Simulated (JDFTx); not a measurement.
Crystal: SnSe.

```
Sn Se
1.0
     0.00000    3.01000    3.01000
     3.01000    0.00000    3.01000
     3.01000    3.01000    0.00000
Sn Se
1 1
Direct
  0.00000 0.00000 0.00000
  0.50000 0.50000 0.50000
```

Measurements of this composition are mostly on another form, of space group No. 62.

| Item | Value |
| --- | --- |
| Program | JDFTx 1.7.0 (patched build) |
| Task | single point |
| Functional | PBE |
| Potentials or basis | PseudoDojo-SR-PBE-0.5-standard |
| Cutoff | 1170 eV |
| Density cutoff | 4680 eV |
| k mesh | 8 × 8 × 8 |
| Occupations | fermi-dirac, width 0.05 eV |
| Spin | no spin polarisation |

On this cell: pressure 0.9 GPa; largest force zero by symmetry; band gap on the k mesh 0.58 eV, direct.

The same run follows on a disturbed copy (atoms moved at random, drawn with an rms of 0.05 Å):

```xyz
2
Lattice="0.0000 3.0100 3.0100 3.0100 0.0000 3.0100 3.0100 3.0100 0.0000" Properties=species:S:1:pos:R:3 pbc="T T T"
Sn    0.0262   -0.0361   -0.0484
Se    3.0363    3.0100    3.0145
```

Problem. What does the disturbed cell give?

Solution. The energy moves by +0.2 meV/atom; pressure 1.0 GPa; largest force 0.014 eV/Å; band gap on the k mesh 0.57 eV, direct.

Forces in eV/Å, atoms in the order of the input:
```
Sn   0.000  0.007  0.011
Se  -0.001 -0.007 -0.011
```

Caveats: the empty levels aren't tightly converged; spin-orbit coupling is left out, which moves the levels of the heavy elements; forces may be off by hundredths of an eV/Å (some runs).

A k mesh can miss the band edges.

Run times: of two timed runs behind this (PBE single point; inputs of 2 atoms), the shorter took 1.9 min of wall time and the longer 17 min, on one thread of Arm Neoverse V2. Launch command: `jdftx -c 1 -i SnSe.in -o SnSe.out`. The hosts were shared with other jobs.
